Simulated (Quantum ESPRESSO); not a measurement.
**GaP under changes of volume**

One of the cells (20.236 Å³/atom); the others are scaled copies at fixed shape and fractional positions:

```
CELL_PARAMETERS angstrom
3.84172 0.00000 0.00000
-1.92086 3.32703 0.00000
0.00000 0.00000 6.33293
ATOMIC_POSITIONS crystal
Ga 0.33333 0.66667 0.00005
Ga 0.66667 0.33333 0.50005
P 0.33333 0.66667 0.37395
P 0.66667 0.33333 0.87395
```

Measurements of this composition are mostly on another form, of space group No. 216.

| Quantity | Value |
| --- | --- |
| Program | Quantum ESPRESSO 7.5 |
| Functional | PBE |
| Potentials or basis | SSSP 1.3 efficiency PBE |
| Cutoff | 952 eV |
| Density cutoff | 7619 eV |
| k mesh | 8 × 8 × 4 |
| Occupations | fermi-dirac, width 0.05 eV |
| Spin | no spin polarisation |

```tsv
volume (Å³/atom)	energy over the lowest point (meV/atom)	pressure (GPa)	gap on the mesh (eV)	largest force (eV/Å)
19.022	?	?	?	?
19.427	26.94	6.3	1.47	0.018
19.831	13.27	4.2	1.42	0.010
20.236	4.56	2.4	1.37	0.003
20.641	0.29	0.7	1.32	0.004
21.046	0.00	-0.8	1.27	0.010
21.450	3.31	-2.1	1.22	0.015
```

Q: What does the run at 19.022 Å³/atom give?

A: Energy over the lowest point 46.11 meV/atom; pressure 8.6 GPa; gap on the mesh 1.43 eV; largest force 0.027 eV/Å.

Worked out: A Birch-Murnaghan fit of order 3 (a polynomial in V^(-2/3)) to the other rows has its minimum at 20.87 Å³/atom with B0 = V·E''(V) = 76 GPa and B' = 4.6 at fixed shape and positions, which overstates the stiffness. It gives 46.17 meV/atom at 19.022 Å³/atom, against the run's 46.11, and -dE/dV = 8.8 GPa, against 8.6. A straight line through the other rows of the gap, of slope -2.52 eV per unit of ln V, extrapolates to 1.52 eV, against the run's 1.43.

Energies are extrapolated to zero smearing.

A mesh can miss the band edges. Spin-orbit coupling on Ga is left out.

Timing: 7 timed runs behind this (PBE single point; inputs of 4 atoms) took 2.6 to 3.8 min of wall time each (median 3 min), on one thread of Arm Neoverse V1. Launch command: `OMP_NUM_THREADS=1 pw.x -in pw.in > pw.out`. The hosts were shared, so the times are rough.
